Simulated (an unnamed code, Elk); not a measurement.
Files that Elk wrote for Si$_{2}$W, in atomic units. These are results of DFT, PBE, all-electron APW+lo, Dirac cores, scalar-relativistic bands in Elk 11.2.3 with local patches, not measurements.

```
CELL_PARAMETERS angstrom
-1.60600 1.60600 3.94000
1.60600 -1.60600 3.94000
1.60600 1.60600 -3.94000
ATOMIC_POSITIONS crystal
Si 0.33300 0.33300 0.00000
Si 0.66700 0.66700 0.00000
W 0.00000 0.00000 0.00000
```

The cell is COD entry 1010283, as deposited and not checked against the literature; nothing was relaxed. It differs from other determinations.

The runs use a Γ-centred 14×14×14 k mesh, Fermi–Dirac smearing of 0.0272 eV, R·Kmax = 8 on the mean sphere radius, lmax = 10, no spin polarisation; local orbitals for empty d or f shells were added to the species files; the unnamed code's LAPW agrees with Elk's plain run of this crystal in finding no gap (where the two part, Elk's levels and gaps are left out).

EVALCORE.OUT

```
Species :    1 (Si), atom :    1
 n =  1, l =  0, k =  1 :   -64.96027281    
 n =  2, l =  0, k =  1 :   -4.462978991    
 n =  2, l =  1, k =  1 :   -2.863513829    
 n =  2, l =  1, k =  2 :   -2.839753906    
Species :    1 (Si), atom :    2
 n =  1, l =  0, k =  1 :   -64.96027281    
 n =  2, l =  0, k =  1 :   -4.462978991    
 n =  2, l =  1, k =  1 :   -2.863513829    
 n =  2, l =  1, k =  2 :   -2.839753906    
Species :    2 (W), atom :    1
 n =  1, l =  0, k =  1 :   -2549.774789    
 n =  2, l =  0, k =  1 :   -439.2375470    
 n =  2, l =  1, k =  1 :   -419.9572036    
 n =  2, l =  1, k =  2 :   -370.2378129    
 n =  3, l =  0, k =  1 :   -100.6438180    
 n =  3, l =  1, k =  1 :   -92.06792142    
 n =  3, l =  1, k =  2 :   -81.31590499    
 n =  3, l =  2, k =  2 :   -66.89818901    
 n =  3, l =  2, k =  3 :   -64.56026168    
 n =  4, l =  0, k =  1 :   -20.23274841    
 n =  4, l =  1, k =  1 :   -16.67729471    
 n =  4, l =  1, k =  2 :   -14.18554905    
 n =  4, l =  2, k =  2 :   -8.351760549    
 n =  4, l =  2, k =  3 :   -7.892646496
```

LINENGY.OUT

```
Species : 1 (Si), atom : 1
 APW functions :
  l = 0, energy derivative = 0 :   0.1500000000    
  l = 1, energy derivative = 0 :   0.1500000000    
  l = 2, energy derivative = 0 :   0.1500000000    
  l = 3, energy derivative = 0 :   0.1500000000    
  l = 4, energy derivative = 0 :   0.1500000000    
  l = 5, energy derivative = 0 :   0.1500000000    
  l = 6, energy derivative = 0 :   0.1500000000    
  l = 7, energy derivative = 0 :   0.1500000000    
  l = 8, energy derivative = 0 :   0.1500000000    
  l = 9, energy derivative = 0 :   0.1500000000    
  l = 10, energy derivative = 0 :   0.1500000000    
 local-orbital functions :
  l.o. = 1, l = 0, energy derivative = 0 :   0.1500000000    
  l.o. = 1, l = 0, energy derivative = 1 :   0.1500000000    
  l.o. = 2, l = 1, energy derivative = 0 :   0.1500000000    
  l.o. = 2, l = 1, energy derivative = 1 :   0.1500000000    
  l.o. = 3, l = 2, energy derivative = 0 :   0.3000000000    
  l.o. = 3, l = 2, energy derivative = 1 :   0.3000000000    
  l.o. = 4, l = 2, energy derivative = 0 :   0.3000000000    
  l.o. = 4, l = 2, energy derivative = 1 :   0.3000000000    
  l.o. = 4, l = 2, energy derivative = 2 :   0.3000000000    
Species : 1 (Si), atom : 2
 APW functions :
  l = 0, energy derivative = 0 :   0.1500000000    
  l = 1, energy derivative = 0 :   0.1500000000    
  l = 2, energy derivative = 0 :   0.1500000000    
  l = 3, energy derivative = 0 :   0.1500000000    
  l = 4, energy derivative = 0 :   0.1500000000    
  l = 5, energy derivative = 0 :   0.1500000000    
  l = 6, energy derivative = 0 :   0.1500000000    
  l = 7, energy derivative = 0 :   0.1500000000    
  l = 8, energy derivative = 0 :   0.1500000000    
  l = 9, energy derivative = 0 :   0.1500000000    
  l = 10, energy derivative = 0 :   0.1500000000    
 local-orbital functions :
  l.o. = 1, l = 0, energy derivative = 0 :   0.1500000000    
  l.o. = 1, l = 0, energy derivative = 1 :   0.1500000000    
  l.o. = 2, l = 1, energy derivative = 0 :   0.1500000000    
  l.o. = 2, l = 1, energy derivative = 1 :   0.1500000000    
  l.o. = 3, l = 2, energy derivative = 0 :   0.3000000000    
  l.o. = 3, l = 2, energy derivative = 1 :   0.3000000000    
  l.o. = 4, l = 2, energy derivative = 0 :   0.3000000000    
  l.o. = 4, l = 2, energy derivative = 1 :   0.3000000000    
  l.o. = 4, l = 2, energy derivative = 2 :   0.3000000000    
Species : 2 (W), atom : 1
 APW functions :
  l = 0, energy derivative = 0 :   0.1500000000    
  l = 1, energy derivative = 0 :   0.1500000000    
  l = 2, energy derivative = 0 :   0.1500000000    
  l = 3, energy derivative = 0 :   0.1500000000    
  l = 4, energy derivative = 0 :   0.1500000000    
  l = 5, energy derivative = 0 :   0.1500000000    
  l = 6, energy derivative = 0 :   0.1500000000    
  l = 7, energy derivative = 0 :   0.1500000000    
  l = 8, energy derivative = 0 :   0.1500000000    
  l = 9, energy derivative = 0 :   0.1500000000    
  l = 10, energy derivative = 0 :   0.1500000000    
 local-orbital functions :
  l.o. = 1, l = 0, energy derivative = 0 :   0.1500000000    
  l.o. = 1, l = 0, energy derivative = 1 :   0.1500000000    
  l.o. = 2, l = 1, energy derivative = 0 :   0.1500000000    
  l.o. = 2, l = 1, energy derivative = 1 :   0.1500000000    
  l.o. = 3, l = 2, energy derivative = 0 :   0.1500000000    
  l.o. = 3, l = 2, energy derivative = 1 :   0.1500000000    
  l.o. = 4, l = 3, energy derivative = 0 :   0.1500000000    
  l.o. = 4, l = 3, energy derivative = 1 :   0.1500000000    
  l.o. = 5, l = 3, energy derivative = 0 :   0.1500000000    
  l.o. = 5, l = 3, energy derivative = 0 :  -0.5484587315    
  l.o. = 6, l = 0, energy derivative = 0 :   0.1500000000    
  l.o. = 6, l = 0, energy derivative = 0 :   -2.229448727    
  l.o. = 7, l = 1, energy derivative = 0 :   0.1500000000    
  l.o. = 7, l = 1, energy derivative = 0 :  -0.9136608717    
  l.o. = 8, l = 2, energy derivative = 0 :   0.1500000000    
  l.o. = 8, l = 2, energy derivative = 0 :   0.6120531755    
  l.o. = 9, l = 3, energy derivative = 0 :   0.1500000000    
  l.o. = 9, l = 3, energy derivative = 1 :   0.1500000000    
  l.o. = 9, l = 3, energy derivative = 2 :   0.1500000000
```

Q: The reference level, the Fermi level, lies at 0.48382 Ha. How far below it, in eV, is the 2p1/2 level of the first atom?

A: 91.09 eV.

Wall-clock times with 3 atoms in the input: unnamed code, 3.5 min on one thread (processor not recorded). Some hosts were shared with other jobs. The unnamed code was a development build.
